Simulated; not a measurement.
NiS: the effect of target pressure

Crystal: NiS.

```
Ni S
1.0
     3.42500    0.00000    0.00000
    -1.71250    2.96614    0.00000
     0.00000    0.00000    5.34000
Ni S
2 2
Direct
  0.00000 0.00000 0.50000
  0.00000 0.00000 0.00000
  0.66667 0.33333 0.75000
  0.33333 0.66667 0.25000
```

Alike in all runs:

| Quantity | Value |
| --- | --- |
| Program | unnamed code |
| Task | relaxation of cell and atoms |
| Functional | PBEsol |
| Potentials or basis | all-electron LAPW, scalar-relativistic |
| Basis error allowed | 0.002 eV/atom |
| k mesh | 9 × 9 × 5 |
| Occupations | fermi-dirac, width 0.05 eV |
| Spin | collinear spin, ferromagnetic start |
| Starting moments | [1.0, 1.0, 0.0, 0.0] μB |

Each run relaxes the cell or the atoms first.

Question: One run gave: relaxed volume 11.54 Å³/atom. Which target pressure did it use?
A. 5 GPa
B. 10 GPa
C. 0 GPa
D. 30 GPa
E. 20 GPa

Answer: E.

```csv
target pressure,relaxed volume (Å³/atom)
0 GPa,12.75
5 GPa,12.38
10 GPa,12.06
20 GPa,11.54
30 GPa,11.12
```

Caveats: the starting moments weren't kept; the volume moved by over 15 % (some runs).

Time and hardware: 5 timed runs behind this (PBEsol cell relaxation; inputs of 4 atoms) took 30 to 47 s of wall time each (median 36 s), on 4 threads of Intel Xeon 6975P-C (Granite Rapids). The hosts were shared, and the program was a development build.
